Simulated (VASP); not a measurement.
# Density of states at the Fermi level: assorted systems

PBEsol, density of states on a second, denser mesh, VASP 6.6.1. Cutoff, mesh and other numerical settings are chosen for each system.

| System | Space group | k mesh | KSPACING_OPT | KPOINTS_OPT_MODE | States at the Fermi level (1/eV/atom) | Electronic specific heat, bare bands (mJ/mol-atom K²) |
|---|---|---|---|---|---|---|
| Fe | Im-3m | 14 × 14 × 14 | 0.06 | 1 | 1.117 | 2.63 |
| Ni | Fm-3m | 10 × 10 × 10 | 0.065 | default | 1.739 | 4.10 |
| Y | P6_3/mmc | 12 × 12 × 7 | 0.06 | 1 | 2.019 | 4.76 |
| Nb | Im-3m | 14 × 14 × 14 | 0.065 | default | 1.538 | 3.63 |
| Pd | Fm-3m | 14 × 14 × 14 | 0.065 | default | 2.621 | 6.18 |
| Ba | Im-3m | 11 × 11 × 11 | 0.06 | 1 | 1.188 | 2.80 |

## Input for Nb (Im-3m)

INCAR:
```
ALGO = Normal ; EDIFF = 1E-6
ENCUT = 700 ; GGA = PS
ISMEAR = -5 ; KPAR = 2
KSPACING_OPT = 0.065 ; LASPH = True
LCHARG = False ; LMAXMIX = 4
LREAL = False ; LWAVE = False
NBANDS = 14 ; NEDOS = 3001
NELM = 120 ; PREC = Accurate
SIGMA = 0.05
```

KPOINTS:
```
Automatic mesh
0
Gamma
  14 14 14
  0 0 0
```

POSCAR:
```
Nb
1.0
   -1.6639500000      1.6639500000      1.6639500000
    1.6639500000     -1.6639500000      1.6639500000
    1.6639500000      1.6639500000     -1.6639500000
Nb
1
Direct
    0.0000000000      0.0000000000      0.0000000000
```

Commands:
```
cat potpaw_PBE.64/Nb_sv/POTCAR > POTCAR
mpirun -np 2 vasp_std > vasp.out
```

Time and hardware: 6 timed runs behind this took 74 s to 9.3 min of wall time each (median 4.1 min), on 2 MPI ranks of various AMD EPYC and Intel Xeon processors. The hosts were shared, so the times are rough.
